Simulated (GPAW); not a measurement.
# LaSb (Fm-3m) in GPAW: equation of state

Aim: energy against volume of LaSb in PBE, for its equilibrium volume and stiffness.

Program: GPAW 26.7.0. These are calculated values, not measurements. Logs are shortened: lines on timing, memory, paths and dates and some standing lists are left out, and cuts for length are marked. The log counts tension as positive stress, the text compression.

**1. Starting point**

Symmetry: Fm-3m, No. 225, cubic system. Conventional cell: a = 6.490 Å, b = 6.490 Å, c = 6.490 Å, α = 90.00°, β = 90.00°, γ = 90.00°. La (site symmetry m-3m) is surrounded by 6 Sb at 3.25 Å. Sb (site symmetry m-3m) is surrounded by 6 La at 3.25 Å.

**2. Equation of state, PBE**

Contents of run.py:

```python
from ase.eos import EquationOfState
from ase.io import Trajectory, read
from ase.units import GPa
from gpaw import GPAW, PW

atoms = read('LaSb.xyz')

traj = Trajectory('eos.traj', 'w')
volumes, energies = [], []
for x in [0.94, 0.96, 0.98, 1.0, 1.02, 1.04, 1.06]:
    a = atoms.copy()
    a.set_cell(atoms.cell * x**(1 / 3), scale_atoms=True)
    calc = GPAW(mode=PW(800),
                xc='PBE',
                kpts={'size': (7, 7, 7), 'gamma': True},
                occupations={'name': 'fermi-dirac', 'width': 0.05},
                nbands=27,
                convergence={'density': 1e-05, 'energy': 1e-05},
                maxiter=150,
                txt=f'eos-{x:.2f}.txt')
    a.calc = calc
    energies.append(a.get_potential_energy(force_consistent=True))
    volumes.append(a.get_volume())
    p = -a.get_stress()[:3].mean() / GPa
    calc.write(f'eos-{x:.2f}.gpw')
    traj.write(a)
    print(f'{x:.2f} {volumes[-1]:10.4f} A^3 {energies[-1]:14.6f} eV {p:9.3f} GPa', flush=True)

v0, e0, B = EquationOfState(volumes, energies, eos='birchmurnaghan').fit()
print(f'V0 = {v0:.4f} A^3, E0 = {e0:.6f} eV, B0 = {B / GPa:.2f} GPa')
```

Contents of LaSb.xyz:

```xyz
2
Lattice="0.0000000000 3.2450000000 3.2450000000 3.2450000000 0.0000000000 3.2450000000 3.2450000000 3.2450000000 0.0000000000" Properties=species:S:1:pos:R:3 pbc="T T T"
La     0.0000000000      0.0000000000      0.0000000000
Sb     3.2450000000      3.2450000000      3.2450000000
```

Potentials or basis: GPAW PAW data sets (gpaw-data 1.2.1), pw.

Launch:

```sh
OMP_NUM_THREADS=1 python run.py
```

Output:

```text
__  _  _
 | _ |_)|_||  |
 |__||  | ||/\| - 26.7.0

Input parameters:
  mode=PW(ecut=800.0),
  convergence={'density': 1e-05, 'energy': 1e-05},
  kpts=MonkhorstPack(size=(7, 7, 7), gamma=True),
  maxiter=150,
  nbands=27,
  occupations=Occupations(name='fermi-dirac', width=0.05),
  xc=XC(name='PBE')

Diagonalizing LCAO Hamiltonian
Converting LCAO to pw mode

                 Sb

       La

Atoms  # Å, Bohr magnetons
|   | symbol |        x |        y |        z |    initial magnetic moments |
|---|--------|----------|----------|----------|-----------------------------|
| 0 |     La | 0.000000 | 0.000000 | 0.000000 | ( 0.0000,  0.0000,  0.0000) |
| 1 |     Sb | 3.178757 | 3.178757 | 3.178757 | ( 0.0000,  0.0000,  0.0000) |

Unit cell  # Å
| periodic |        x |        y |        z |  lengths |    angles |
|----------|----------|----------|----------|----------|-----------|
|      yes | 0.000000 | 3.178757 | 3.178757 | 4.495441 | 60.000000 |
|      yes | 3.178757 | 0.000000 | 3.178757 | 4.495441 | 60.000000 |
|      yes | 3.178757 | 3.178757 | 0.000000 | 4.495441 | 60.000000 |

Number of symmetries: 48
Symmetry operations  # r_c * U_cc + t_c -> r_c
|    | kind |            matrix            |
|----|------|------------------------------|
|  0 |  σ   |  1, 0, 0,  1, 0,-1,  1,-1, 0 |
|  1 |  C2  |  1, 0, 0,  1,-1, 0,  1, 0,-1 |
|  2 |  E   |  1, 0, 0,  0, 1, 0,  0, 0, 1 |
|  3 |  σ   |  1, 0, 0,  0, 0, 1,  0, 1, 0 |
|  4 |  C4  |  1, 0,-1,  1, 0, 0,  1,-1, 0 |
|  5 |  S6  |  1, 0,-1,  1,-1, 0,  1, 0, 0 |
|  6 |  σ   |  1, 0,-1,  0, 1,-1,  0, 0,-1 |
|  7 |  C3  |  1, 0,-1,  0, 0,-1,  0, 1,-1 |
|  8 |  S6  |  1,-1, 0,  1, 0, 0,  1, 0,-1 |
|  9 |  C4  |  1,-1, 0,  1, 0,-1,  1, 0, 0 |
| 10 |  C3  |  1,-1, 0,  0,-1, 1,  0,-1, 0 |
| 11 |  σ   |  1,-1, 0,  0,-1, 0,  0,-1, 1 |
| 12 |  σ   |  0, 1, 0,  1, 0, 0,  0, 0, 1 |
| 13 |  C4  |  0, 1, 0,  0, 1,-1, -1, 1, 0 |
| 14 |  C3  |  0, 1, 0,  0, 0, 1,  1, 0, 0 |
| 15 |  S6  |  0, 1, 0, -1, 1, 0,  0, 1,-1 |
| 16 |  C2  |  0, 1,-1,  1, 0,-1,  0, 0,-1 |
| 17 |  σ   |  0, 1,-1,  0, 1, 0, -1, 1, 0 |
| 18 |  S4  |  0, 1,-1,  0, 0,-1,  1, 0,-1 |
| 19 |  C4  |  0, 1,-1, -1, 1, 0,  0, 1, 0 |
| 20 |  C3  |  0, 0, 1,  1, 0, 0,  0, 1, 0 |
| 21 |  σ   |  0, 0, 1,  0, 1, 0,  1, 0, 0 |
| 22 |  S6  |  0, 0, 1,  0,-1, 1, -1, 0, 1 |
| 23 |  C4  |  0, 0, 1, -1, 0, 1,  0,-1, 1 |
| 24 |  S4  |  0, 0,-1,  1, 0,-1,  0, 1,-1 |
| 25 |  C3  |  0, 0,-1,  0, 1,-1,  1, 0,-1 |
| 26 |  C2  |  0, 0,-1,  0,-1, 0, -1, 0, 0 |
| 27 |  S6  |  0, 0,-1, -1, 0, 0,  0,-1, 0 |
| 28 |  S4  |  0,-1, 1,  1,-1, 0,  0,-1, 0 |
| 29 |  C4  |  0,-1, 1,  0, 0, 1, -1, 0, 1 |
| 30 |  C2  |  0,-1, 1,  0,-1, 0,  1,-1, 0 |
| 31 |  σ   |  0,-1, 1, -1, 0, 1,  0, 0, 1 |
| 32 |  C3  |  0,-1, 0,  1,-1, 0,  0,-1, 1 |
| 33 |  S6  |  0,-1, 0,  0, 0,-1, -1, 0, 0 |
| 34 |  S4  |  0,-1, 0,  0,-1, 1,  1,-1, 0 |
| 35 |  C2  |  0,-1, 0, -1, 0, 0,  0, 0,-1 |
| 36 |  C2  | -1, 1, 0,  0, 1, 0,  0, 1,-1 |
| 37 |  S6  | -1, 1, 0,  0, 1,-1,  0, 1, 0 |
| 38 |  S4  | -1, 1, 0, -1, 0, 1, -1, 0, 0 |
| 39 |  C3  | -1, 1, 0, -1, 0, 0, -1, 0, 1 |
| 40 |  S6  | -1, 0, 1,  0, 0, 1,  0,-1, 1 |
| 41 |  C2  | -1, 0, 1,  0,-1, 1,  0, 0, 1 |
| 42 |  C3  | -1, 0, 1, -1, 1, 0, -1, 0, 0 |
| 43 |  S4  | -1, 0, 1, -1, 0, 0, -1, 1, 0 |
| 44 |  C2  | -1, 0, 0,  0, 0,-1,  0,-1, 0 |
| 45 |  i   | -1, 0, 0,  0,-1, 0,  0, 0,-1 |
| 46 |  σ   | -1, 0, 0, -1, 1, 0, -1, 0, 1 |
| 47 |  C2  | -1, 0, 0, -1, 0, 1, -1, 1, 0 |

BZ-sampling:
  Number of BZ points: 343
  Number of IBZ points: 20

  Monkhorst-Pack size: [7, 7, 7]
  Monkhorst-Pack shift: [0, 0, 0]

K-points  # in reciprocal-cell coordinates
|     |                                coordinates |     weight |
|-----|--------------------------------------------|------------|
|   0 | (  0.00000000,   0.00000000,   0.00000000) | 0.00291545 |
|   1 | (  0.14285714,   0.14285714,   0.00000000) | 0.01749271 |
|   2 | (  0.14285714,   0.14285714,   0.14285714) | 0.02332362 |
|   3 | (  0.28571429,   0.14285714,   0.14285714) | 0.03498542 |
|   4 | (  0.28571429,   0.28571429,   0.00000000) | 0.01749271 |
|   5 | (  0.28571429,   0.28571429,   0.14285714) | 0.06997085 |
|   6 | (  0.28571429,   0.28571429,   0.28571429) | 0.02332362 |
|   7 | (  0.42857143,  -0.28571429,  -0.28571429) | 0.03498542 |
|   8 | (  0.42857143,   0.28571429,  -0.42857143) | 0.13994169 |
|   9 | (  0.42857143,   0.28571429,  -0.28571429) | 0.06997085 |
| ... |                                            |            |
|  19 | (  0.42857143,   0.42857143,   0.42857143) | 0.02332362 |

Plane wave coefficients: 3317
Cutoff: 800.0 eV

Spin-components: 1 (collinear spins)
Bands:           27
Projectors:      14
Spin-degeneracy: 2
Datatype:        complex128

Density:
  Valence electrons: 26.0
  Components: 1
  Grid points: [30 30 30]
  Charge: 0.0  # |e|

Potential:
  Grid points: [30 30 30]

species:
  La:
    name:    Lanthanum
    Z:       57.0
    valence: 11
    core:    46
    charge:  0.0  # [|e|]
    compensation charges:
      type: gauss
      rc: 0.35  # [Å]
      lmax: 2
    cutoffs:
      filter: 1.17  # [Å]
      core: 2.19  # [Å]
    projectors
    | kind |    occ | energy [eV] | rcut [Å] |
    |------|--------|-------------|----------|
    |   5s |  2.000 |     -38.923 |    1.164 |
    |   6s |  2.000 |      -3.679 |    1.164 |
    |   5p |  6.000 |     -22.400 |    1.164 |
    |   6p |  0.000 |      -1.352 |    1.164 |
    |   5d |  1.000 |      -3.090 |    1.164 |
    |   4f |  0.000 |      -4.340 |    1.164 |
    |    d |        |      24.122 |    1.164 |
    |    f |        |      22.872 |    1.164 |

    Using partial waves for La as LCAO basis

  Sb:
    name:    Antimony
    Z:       51.0
    valence: 15
    core:    36
    charge:  0.0  # [|e|]
    compensation charges:
      type: gauss
      rc: 0.36  # [Å]
      lmax: 2
    cutoffs:
      filter: 2.23  # [Å]
      core: 2.23  # [Å]
    projectors
    | kind |    occ | energy [eV] | rcut [Å] |
    |------|--------|-------------|----------|
    |   5s |  2.000 |     -12.815 |    1.154 |
    |   5p |  3.000 |      -4.830 |    1.233 |
    |   4d | 10.000 |     -33.514 |    1.196 |
    |    s |        |      14.396 |    1.154 |
    |    p |        |      22.381 |    1.233 |
    |    d |        |      -6.303 |    1.196 |

    Using partial waves for Sb as LCAO basis

Reference energy: -407394.680969  # eV

eigensolver:
  PPCG
  Converge bands: occupied
  niter=2

density mixing:
  MSR1-Mixer
  Pratt-step length: 0.05
  Maximum mixing coefficient: 0.75
  Old densities: 10
  SVD Regularization: 0.005
  Good broyden scale: 1.0
  Trust region scale: 1.0
  Backstep threshold: 4.0
  History deletion threshold: 6.0
  Fourier metric: weight=20.0, sigma=0.015

occupation numbers:
  Fermi-Dirac:
    width: 0.0500  # eV

poisson solver:
  ecut: 6400.0  # eV

xc functional:
[... 9 lines left out ...]
|iter     | |      energy | eigst |  dens |
|---------|-|-------------|-------|-------|
|iter:   1| |  -11.691717 | +0.16 |       |
|iter:   2| |  -11.670686 | -2.48 | -1.34 |
|iter:   3| |  -11.601070 | -2.27 | -1.38 |
|iter:   4| |  -11.606169 | -3.27 | -1.99 |
|iter:   5| |  -11.607417 | -3.64 | -2.34 |
|iter:   6| |  -11.607525 | -4.93 | -3.00 |
|iter:   7| |  -11.607527c| -5.98 | -3.79 |
|iter:   8| |  -11.607527c| -7.41c| -4.49 |
|iter:   9| |  -11.607527c| -7.47c| -4.94 |
|iter:  10| |  -11.607527c| -8.29c| -5.93c|

Converged in 10 steps
Energy contributions relative to reference atoms: (reference = -407394.680969)

Energy contributions:
  Kinetic:          17.935293
  Coulomb:         -15.526044
  Zero:             -0.256343
  External:          0.000000
  Xc:              -13.758940
  Entropy:          -0.002984
  Spinorbit:         0.000000
  ----------------------------
  Free energy:     -11.609019
  Extrapolated:    -11.607527

dipole moment: (-40.687483, -40.687483, -40.687483)  # |e|*Ang

Fermi level: 8.151
Eigenvalues  # (at kpt = [0.000, 0.000, 0.000])
| band index |      eig [eV] | occ [0-2] |
|------------|---------------|-----------|
|          0 |       -24.119 |     2.000 |
|        ... |               |           |
|          2 |       -19.487 |     2.000 |
|          3 |       -19.463 |     2.000 |
|          4 |       -19.463 |     2.000 |
|          5 |       -19.463 |     2.000 |
|          6 |        -7.750 |     2.000 |
|          7 |        -7.750 |     2.000 |
[... 8 lines left out ...]
|         16 |        10.269 |     0.000 |
|         17 |        10.269 |     0.000 |
|        ... |               |           |
|         26 |        15.399 |     0.000 |

No gap
No difference between direct/indirect transitions

Stress tensor  # eV/Ang^3
|         x |         y |         z |
|-----------|-----------|-----------|
| -0.034593 |  0.000000 |  0.000000 |
|  0.000000 | -0.034593 |  0.000000 |
|  0.000000 |  0.000000 | -0.034593 |

# Writing to eos-0.94.gpw (mode='')
```

Wall time 3.1 min (1 thread of Intel Xeon 6975P-C (Granite Rapids), shared host); peak memory 0.4 GiB.

Results:

| Property | Result |
| --- | --- |
| Equilibrium volume | 35.09 Å³/atom |
| Bulk modulus | 52 GPa |
| Pressure derivative of the bulk modulus | 4.2 |

Energy against volume, from the lowest point:
| volume (Å³/atom) | energy (meV/atom) |
| --- | --- |
| 32.120 | 47.34 |
| 32.803 | 26.92 |
| 33.487 | 12.60 |
| 34.170 | 3.80 |
| 34.853 | 0.00 |
| 35.537 | 0.66 |
| 36.220 | 5.38 |

Caveat: one-centre terms of the f shell are cut off.
